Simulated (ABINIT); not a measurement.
# Si (P-1) in ABINIT: single point with LDA-PZ

Aim: the single point of Si with LDA-PZ.

Everything below comes from runs of ABINIT 10.8.3 (patched build). Logs are shortened: lines on timing, memory, paths and dates and some standing lists are left out, and cuts for length are marked. The log counts tension as positive stress, the text compression.

### Step 1. The structure

The typed cell holds 2 atoms: a = 2.610 Å, b = 2.865 Å, c = 4.641 Å, α = 97.92°, β = 100.20°, γ = 95.83°.

### Step 2. Single point, LDA-PZ

File run.abi:

```
# Pseudopotentials
pp_dirpath "./"
pseudos "Si.hgh"

# Structure
acell 3*1.0 Angstrom
rprim
    -0.1436334000    -0.2337244800     2.5955116700
     2.8539932400    -0.1987167300    -0.1526128900
    -0.3441874700     4.6079786100    -0.4301308600
ntypat 1
znucl 14
natom 2
typat 1 1
xred
     0.9669815000     0.9785314700     0.0148158000
     0.0330185000     0.5214685300     0.4851842000
chkprim 0
chksymtnons 0
tolsym 1.0e-6

# Plane-wave basis
ecut 489.804952 eV

# k points
kptopt 1
ngkpt 8 7 4
nshiftk 1
shiftk 0.0 0.0 0.0

# Exchange and correlation
ixc 2

# Bands and occupations
nband 8
occopt 3
tsmear 0.00183747

# SCF cycle
nstep 100
tolvrs 1.0e-10

# Output
iomode 3
prtwf 0
prteig 0
prtebands 0
enunit 2
prtden 1
prtvha 1
prtvclmb 1
prtpot 1
prtelf 1
```

Potentials or basis: HGH LDA.

Started as:

```
abinit run.abi > log 2>&1
```

run.abo:

```text
.Version 10.8.3 of ABINIT
 Symmetries : space group P-1 (#  2); Bravais aP (primitive triclinic)
================================================================================
 Values of the parameters that define the memory need of the present run
     intxc =       0    ionmov =       0      iscf =       7    lmnmax =       3
     lnmax =       3     mgfft =      36  mpssoang =       2    mqgrid =    3001
     natom =       2  nloc_mem =       1    nspden =       1   nspinor =       1
    nsppol =       1      nsym =       2    n1xccc =       0    ntypat =       1
    occopt =       3   xclevel =       1
       mpw =         837          nfft =       17280          nkpt =         114
================================================================================
================================================================================

--------------------------------------------------------------------------------
------------- Echo of variables that govern the present computation ------------
--------------------------------------------------------------------------------
 -outvars: echo values of preprocessed input variables --------
            acell      1.8897261259E+00  1.8897261259E+00  1.8897261259E+00 Bohr
              amu      2.80855000E+01
          chkprim           0
      chksymtnons           0
             ecut      1.80000000E+01 Hartree
           enunit           2
                       outvar_i_n : Printing only first  50 k-points.
              ixc           2
                       outvar_i_n : Printing only first  50 k-points.
         kptrlatt        8    0    0      0    7    0      0    0    4
          kptrlen      3.50792987E+01
            natom           2
            nband           8
            ngfft          20      24      36
             nkpt         114
            nstep         100
             nsym           2
           ntypat           1
                       prtocc : prtvol=0, do not print more k-points.
           occopt           3
        prtebands           0
           prteig           0
           prtelf           1
           prtpot           1
         prtvclmb           1
           prtvha           1
            prtwf           0
            rprim     -1.4363340000E-01 -2.3372448000E-01  2.5955116700E+00
                       2.8539932400E+00 -1.9871673000E-01 -1.5261289000E-01
                      -3.4418747000E-01  4.6079786100E+00 -4.3013086000E-01
          spgroup           2
           tolsym      1.00000000E-06
           tolvrs      1.00000000E-10
           tsmear      1.83747000E-03 Hartree
            typat      1  1
                       outvars : Printing only first  50 k-points.
           xangst      2.6487319472E+00 -3.5218693269E-01  2.3541025195E+00
                       1.3165307778E+00  2.1243766627E+00 -2.0257561454E-01
            xcart      5.0053779612E+00 -6.6553684790E-01  4.4486090342E+00
                       2.4878826064E+00  4.0144900807E+00 -3.8281243126E-01
             xred      9.6698150000E-01  9.7853147000E-01  1.4815800000E-02
                       3.3018500000E-02  5.2146853000E-01  4.8518420000E-01
            znucl       14.00000

================================================================================

 chkinp: Checking input parameters for consistency.

================================================================================
== DATASET  1 ==================================================================

--- !DatasetInfo
iteration_state: {dtset: 1, }
dimensions: {natom: 2, nkpt: 114, mband: 8, nsppol: 1, nspinor: 1, nspden: 1, mpw: 837, }
cutoff_energies: {ecut:  18.0, pawecutdg:  -1.0, }
electrons: {nelect:   8.00000000E+00, charge:   0.00000000E+00, occopt:   3.00000000E+00, tsmear:   1.83747000E-03, }
meta: {optdriver: 0, ionmov: 0, optcell: 0, iscf: 7, paral_kgb: 0, }
...

 Exchange-correlation functional for the present dataset will be:
  LDA: Perdew-Zunger-Ceperley-Alder - ixc=2
  J.P.Perdew and A.Zunger, PRB 23, 5048 (1981)

 Real(R)+Recip(G) space primitive vectors, cartesian coordinates (Bohr,Bohr^-1):
 R(1)= -0.2714278 -0.4416753  4.9048062  G(1)=  0.0124424  0.0201947  0.2063887
 R(2)=  5.3932656 -0.3755202 -0.2883966  G(2)=  0.1870917  0.0150677  0.0117103
 R(3)= -0.6504201  8.7078176 -0.8128295  G(3)=  0.0086993  0.1165134  0.0109734
 Unit cell volume ucvol=  2.2636569E+02 bohr^3
 Angles (23,13,12)=  9.79214142E+01  1.00195496E+02  9.58303879E+01 degrees

 getcut: wavevector=  0.0000  0.0000  0.0000  ngfft=  20  24  36
         ecut(hartree)=     18.000   => boxcut(ratio)=   2.12345

--- Pseudopotential description ------------------------------------------------
- pspini: atom type   1  psp file is ./Si.hgh
    3    1    1    0      2001   0.00000      pspcod,pspxc,lmax,lloc,mmax,r2well

 pspatm : COMMENT -
  the projectors are not normalized,
  so that the KB energies are not consistent with
  definition in PRB44, 8503 (1991).
  However, this does not influence the results obtained hereafter.

  -7.96244074E+01                                ecore*ucvol(ha*bohr**3)
--------------------------------------------------------------------------------

================================================================================

--- !BeginCycle
iteration_state: {dtset: 1, }
solver: {iscf: 7, nstep: 100, nline: 4, wfoptalg: 0, }
tolerances: {tolvrs: 1.00E-10, }
...

     iter   Etot(hartree)      deltaE(h)  residm     vres2
 ETOT  1  -7.8963218607879    -7.896E+00 3.043E-02 8.351E+00
 ETOT  2  -7.9010459687598    -4.724E-03 1.860E-03 2.389E-01
 ETOT  3  -7.9010963923120    -5.042E-05 4.613E-04 1.332E-02
 ETOT  4  -7.9010993868188    -2.995E-06 5.788E-04 4.732E-05
 ETOT  5  -7.9010994003215    -1.350E-08 2.926E-04 2.851E-07
 ETOT  6  -7.9010994003917    -7.017E-11 2.975E-04 2.414E-09
 ETOT  7  -7.9010994003923    -5.667E-13 9.609E-05 5.195E-11

 At SCF step    7       vres2   =  5.19E-11 < tolvrs=  1.00E-10 =>converged.

 Compute ELF
--------------------------------------------------------------------------------

 Compute kinetic energy density

 Compute gradient of the electron density
 Electron Localization Function (ELF) [min:0;max:1]
)     Maximum=    8.3921E-01  at reduced coord.    0.4000    0.5417    0.5000
)     Minimum=    1.6532E-07  at reduced coord.    0.9500    0.9583    0.0000
   Integrated=    1.0821E+02

--------------------------------------------------------------------------------
 End of ELF section

 Cartesian components of stress tensor (hartree/bohr^3)
  sigma(1 1)=  4.58229663E-04  sigma(3 2)= -1.18422936E-04
  sigma(2 2)=  2.76426216E-04  sigma(3 1)= -1.37233544E-04
  sigma(3 3)=  2.56386021E-04  sigma(2 1)= -8.13420579E-05

--- !ResultsGS
iteration_state: {dtset: 1, }
comment   : Summary of ground state results
lattice_vectors:
- [ -0.2714278,  -0.4416753,   4.9048062, ]
- [  5.3932656,  -0.3755202,  -0.2883966, ]
- [ -0.6504201,   8.7078176,  -0.8128295, ]
lattice_lengths: [   4.93213,    5.41401,    8.76982, ]
lattice_angles: [ 97.921, 100.195,  95.830, ] # degrees, (23, 13, 12)
lattice_volume:   2.2636569E+02
convergence: {deltae: -5.667E-13, res2:  5.195E-11, residm:  9.609E-05, diffor: null, }
etotal    :  -7.90109940E+00
entropy   :   0.00000000E+00
fermie    :   3.53229389E-01
cartesian_stress_tensor: # hartree/bohr^3
- [  4.58229663E-04,  -8.13420579E-05,  -1.37233544E-04, ]
- [ -8.13420579E-05,   2.76426216E-04,  -1.18422936E-04, ]
- [ -1.37233544E-04,  -1.18422936E-04,   2.56386021E-04, ]
pressure_GPa:  -9.7192E+00
xred      :
- [  9.6698E-01,   9.7853E-01,   1.4816E-02, Si]
- [  3.3019E-02,   5.2147E-01,   4.8518E-01, Si]
cartesian_forces: # hartree/bohr
- [ -4.61344178E-03,  -8.51872998E-03,   1.11128148E-03, ]
- [  4.61344178E-03,   8.51872998E-03,  -1.11128148E-03, ]
force_length_stats: {min:   9.75128464E-03, max:   9.75128464E-03, mean:   9.75128464E-03, }
...

 Integrated electronic density in atomic spheres:
 ------------------------------------------------
 Atom  Sphere_radius  Integrated_density
    1        2.00000          1.65290482
    2        2.00000          1.65290482
================================================================================

 ----iterations are completed or convergence reached----

 Mean square residual over all n,k,spin=   19.510E-08; max=  96.089E-06
 reduced coordinates (array xred) for    2 atoms
       0.966981500000      0.978531470000      0.014815800000
       0.033018500000      0.521468530000      0.485184200000
 rms dE/dt=  4.3930E-02; max dE/dt=  7.2082E-02; dE/dt below (all hartree)
    1      -0.010465348859      0.022003051386      0.072082153929
    2       0.010465348859     -0.022003051386     -0.072082153929

 cartesian coordinates (angstrom) at end:
    1      2.64873194720714    -0.35218693268758     2.35410251953587
    2      1.31653077779286     2.12437666268757    -0.20257561453587

 cartesian forces (hartree/bohr) at end:
    1     -0.00461344177653    -0.00851872998173     0.00111128148122
    2      0.00461344177653     0.00851872998173    -0.00111128148122
 frms,max,avg= 5.6299068E-03 8.5187300E-03   0.000E+00  0.000E+00  0.000E+00 h/b

 cartesian forces (eV/Angstrom) at end:
    1     -0.23723271449177    -0.43805070823027     0.05714439135106
    2      0.23723271449177     0.43805070823027    -0.05714439135106
 frms,max,avg= 2.8950145E-01 4.3805071E-01   0.000E+00  0.000E+00  0.000E+00 e/A
 length scales=  1.889726125908  1.889726125908  1.889726125908 bohr
              =  1.000000000000  1.000000000000  1.000000000000 angstroms
 Fermi (or HOMO) energy (hartree) =   0.35323   Average Vxc (hartree)=  -0.36952
 Eigenvalues (hartree) for nkpt= 114  k points:
 kpt#   1, nband=  8, wtk=  0.00446, kpt=  0.0000  0.0000  0.0000 (reduced coord)
  -0.12913    0.11595    0.14227    0.47951    0.56164    0.59273    0.61573    0.63049
      occupation numbers for kpt#   1
   2.00000    2.00000    2.00000    0.00000    0.00000    0.00000    0.00000    0.00000
 prteigrs : prtvol=0 or 1, do not print more k-points.

 Fermi (or HOMO) energy (eV) =   9.61186   Average Vxc (eV)= -10.05517
 Eigenvalues (   eV  ) for nkpt= 114  k points:
 kpt#   1, nband=  8, wtk=  0.00446, kpt=  0.0000  0.0000  0.0000 (reduced coord)
  -3.51380    3.15513    3.87131   13.04801   15.28290   16.12912   16.75498   17.15663
 prteigrs : prtvol=0 or 1, do not print more k-points.

--- !EnergyTerms
iteration_state     : {dtset: 1, }
comment             : Components of total free energy in Hartree
kinetic             :  3.07245929742759E+00
hartree             :  1.29018401426909E-01
xc                  : -2.38029619770394E+00
Ewald energy        : -9.42804749719556E+00
psp_core            : -3.51751217588090E-01
local_psp           : -4.95664445454576E-01
non_local_psp       :  1.55347604702887E+00
internal            : -7.90080561205880E+00
'-kT*entropy'       : -2.93788333482681E-04
total_energy        : -7.90109940039228E+00
total_energy_eV     : -2.14999867551963E+02
band_energy         :  1.28499185344408E+00
...

 Cartesian components of stress tensor (hartree/bohr^3)
  sigma(1 1)=  4.58229663E-04  sigma(3 2)= -1.18422936E-04
  sigma(2 2)=  2.76426216E-04  sigma(3 1)= -1.37233544E-04
  sigma(3 3)=  2.56386021E-04  sigma(2 1)= -8.13420579E-05

-Cartesian components of stress tensor (GPa)         [Pressure= -9.7192E+00 GPa]
- sigma(1 1)=  1.34815821E+01  sigma(3 2)= -3.48412306E+00
- sigma(2 2)=  8.13274004E+00  sigma(3 1)= -4.03755027E+00
- sigma(3 3)=  7.54313716E+00  sigma(2 1)= -2.39316597E+00

== END DATASET(S) ==============================================================
================================================================================

 -outvars: echo values of variables after computation  --------
            acell      1.8897261259E+00  1.8897261259E+00  1.8897261259E+00 Bohr
           etotal     -7.9010994004E+00
            fcart     -4.6134417765E-03 -8.5187299817E-03  1.1112814812E-03
                       4.6134417765E-03  8.5187299817E-03 -1.1112814812E-03
            rprim     -1.4363340000E-01 -2.3372448000E-01  2.5955116700E+00
                       2.8539932400E+00 -1.9871673000E-01 -1.5261289000E-01
                      -3.4418747000E-01  4.6079786100E+00 -4.3013086000E-01
           strten      4.5822966296E-04  2.7642621557E-04  2.5638602077E-04
                      -1.1842293582E-04 -1.3723354433E-04 -8.1342057896E-05
           xangst      2.6487319472E+00 -3.5218693269E-01  2.3541025195E+00
                       1.3165307778E+00  2.1243766627E+00 -2.0257561454E-01
             xred      9.6698150000E-01  9.7853147000E-01  1.4815800000E-02
                       3.3018500000E-02  5.2146853000E-01  4.8518420000E-01
 Calculation completed.
```

It took 11 s on 1 thread of Intel Xeon Platinum 8375C at 2.90GHz (Ice Lake), shared host; peak memory 0.07 GiB.

Results:

- Free energy: -214.9999 eV
- Pressure: -9.7 GPa
- Largest force: 0.501 eV/Å
- Band gap on the k mesh: none (metal or under the smearing width)
- Valence electrons inside the program's atomic spheres: Si 1.65 (radii [1.0584] Å)

Forces in eV/Å, atoms in the order of the input:
```
Si  -0.237 -0.438  0.057
Si   0.237  0.438 -0.057
```

Stress tensor (GPa, compression positive):
```
-13.48   2.39   4.04
  2.39  -8.13   3.48
  4.04   3.48  -7.54
```

Caveat: HGH potentials are hard and often keep d shells in the core, so these values are rough.
